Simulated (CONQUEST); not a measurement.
MgO2: single point with PBE

The system is MgO2.

```
CELL_PARAMETERS angstrom
4.82861 0.00000 0.00000
0.00000 4.82861 0.00000
0.00000 0.00000 4.82861
ATOMIC_POSITIONS crystal
Mg 0.00000 0.00000 0.00000
Mg 0.50000 0.00000 0.50000
Mg 0.00000 0.50000 0.50000
Mg 0.50000 0.50000 0.00000
O 0.08942 0.91058 0.41058
O 0.58942 0.08942 0.08942
O 0.91058 0.58942 0.91058
O 0.41058 0.41058 0.58942
O 0.58942 0.58942 0.41058
O 0.08942 0.41058 0.08942
O 0.41058 0.91058 0.91058
O 0.91058 0.08942 0.58942
```

The cell is a database's computed one.

```yaml
Program: CONQUEST 1.3
Task: single point
Functional: PBE
Potentials_or_basis: PseudoDojo NC PBE, DZ, grid cutoff 150 Ha
k_mesh: 5 × 5 × 5
Occupations: fermi-dirac, width 0.05 eV
Spin: no spin polarisation
Solver: diagonalisation
SCF_tolerance: 1e-06
```

```
Pressure               : 7.1 GPa
Largest force          : 1.394 eV/Å
Band gap on the k mesh : 3.88 eV, indirect (least direct gap 3.99 eV)
Mulliken charges       : Mg +1.68; O -0.84 e
```

Forces in eV/Å, atoms in the order of the input:
```
Mg   0.000  0.000  0.000
Mg   0.000  0.000  0.000
Mg   0.000  0.000  0.000
Mg   0.000  0.000  0.000
O    0.805 -0.805 -0.805
O    0.805  0.805  0.805
O   -0.805  0.805 -0.805
O   -0.805 -0.805  0.805
O    0.805  0.805 -0.805
O    0.805 -0.805  0.805
O   -0.805 -0.805 -0.805
O   -0.805  0.805  0.805
```

Run time: 58 s on 1 thread of Intel(R) Xeon(R) 6975P-C (Granite Rapids), on a shared host, peak memory 1.3 GiB.

Caveat: the atomic basis is small; Mulliken charges move with the basis; an odd mesh through Γ misses points on the zone boundary, where band edges often lie; the basis of atomic orbitals isn't converged, which shifts pressures, moduli and gaps; forces of over 1 eV/Å show positions far from the minimum, so gaps and moduli don't describe the material at rest.
